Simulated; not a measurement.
# Rb2O: short molecular dynamics at 800 K

Computed with an electronic-structure code, DFT PBEsol, scalar-relativistic, plane waves, PAW. The runs took a 420 eV cutoff, a shifted (0.5, 0.5, 0.0 steps) 2×2×1 mesh and Fermi–Dirac smearing (0.069 eV). The mesh is coarse. No spin polarisation.

18 atoms, starting at 1.02 times the perfect crystal's volume (space group Pnnm, the cell as given, not relaxed at this level); Langevin thermostat at 800 K (friction 0.02 fs⁻¹), fixed cell; 40 steps of 4 fs. The run is short and not equilibrated. The time step is on the long side.

First frame:

```
Rb O
1.0
     0.00000   -6.80219    0.00000
     4.82815    0.00000   -4.80227
     4.82815    0.00000    9.60453
Rb O
12 6
Direct
  0.25051 0.33538 0.16769
  0.25051 0.00205 0.50103
  0.25051 0.66872 0.83436
  0.74949 0.33128 0.16564
  0.74949 0.99795 0.49897
  0.74949 0.66462 0.83231
  0.75051 0.49795 0.49897
  0.75051 0.16462 0.83231
  0.75051 0.83128 0.16564
  0.24949 0.83538 0.16769
  0.24949 0.50205 0.50103
  0.24949 0.16872 0.83436
  0.00000 0.00000 0.00000
  0.00000 0.66667 0.33333
  0.00000 0.33333 0.66667
  0.50000 0.16667 0.33333
  0.50000 0.83333 0.66667
  0.50000 0.50000 0.00000
```

```
Mean temperature over the second half                                                                                                                                                                         : 685 K
Mean pressure over the second half (kinetic part included)                                                                                                                                                    : 0.4 GPa
Mean potential energy above the perfect crystal (as given, at volume ratio 1; besides heat the difference comes from the volume, 2 % larger; its own run had another smearing, without effect beside its gap) : 76 meV/atom
Mean-square drift of O from first to last step (mean shift of all atoms removed)                                                                                                                              : 0.07 Å²
Mean-square drift of Rb from first to last step (mean shift of all atoms removed)                                                                                                                             : 0.10 Å²
```

Pair distribution functions g(r), second half of the run, up to half the cell's height:

```csv
r (Å),O-Rb,Rb-Rb
2.35,0.0,0.0
2.45,0.2,0.0
2.55,2.3,0.0
2.65,3.3,0.0
2.75,3.5,0.0
2.85,4.5,0.0
2.95,5.2,0.5
3.05,4.2,0.6
3.15,2.3,1.1
```

Along the run (potential energy from its first value; pressure with the kinetic part):

| t (fs) | T (K) | ΔE_pot (meV/atom) | P (GPa) |
| --- | --- | --- | --- |
| 0.0 | 756 | 0.0 | -0.8 |
| 4.0 | 715 | 1.1 | -0.8 |
| 8.0 | 850 | 4.0 | -0.7 |
| 12.0 | 650 | 8.3 | -0.8 |
| 16.0 | 582 | 12.9 | -0.7 |
| 20.0 | 497 | 17.6 | -0.7 |
| 24.0 | 515 | 21.9 | -0.6 |
| 28.0 | 496 | 25.8 | -0.5 |
| 32.0 | 444 | 28.6 | -0.5 |
| 36.0 | 440 | 30.1 | -0.4 |
| 40.0 | 480 | 30.7 | -0.4 |
| 44.0 | 632 | 30.6 | -0.3 |
| 48.0 | 655 | 31.3 | -0.3 |
| 52.0 | 696 | 33.0 | -0.2 |
| 56.0 | 810 | 35.6 | -0.1 |
| 60.0 | 675 | 39.6 | -0.1 |
| 64.0 | 713 | 44.6 | 0.1 |
| 68.0 | 696 | 50.5 | 0.2 |
| 72.0 | 631 | 57.8 | 0.3 |
| 76.0 | 697 | 64.8 | 0.4 |
| 80.0 | 679 | 69.5 | 0.5 |
| 84.0 | 589 | 72.8 | 0.5 |
| 88.0 | 633 | 75.5 | 0.6 |
| 92.0 | 563 | 77.7 | 0.6 |
| 96.0 | 531 | 79.3 | 0.6 |
| 100.0 | 455 | 78.9 | 0.5 |
| 104.0 | 647 | 75.7 | 0.5 |
| 108.0 | 596 | 72.3 | 0.4 |
| 112.0 | 704 | 70.9 | 0.4 |
| 116.0 | 785 | 71.7 | 0.5 |
| 120.0 | 846 | 72.4 | 0.5 |
| 124.0 | 781 | 72.6 | 0.4 |
| 128.0 | 625 | 73.8 | 0.4 |
| 132.0 | 650 | 74.7 | 0.4 |
| 136.0 | 717 | 73.8 | 0.4 |
| 140.0 | 825 | 72.0 | 0.4 |
| 144.0 | 883 | 70.1 | 0.4 |
| 148.0 | 726 | 68.6 | 0.3 |
| 152.0 | 762 | 68.0 | 0.3 |
| 156.0 | 752 | 68.5 | 0.3 |
| 160.0 | 636 | 70.2 | 0.3 |

Cost: 1 run of about 14 core-minutes (earlier runs that led there not counted), on Arm Neoverse N1 (shared hosts).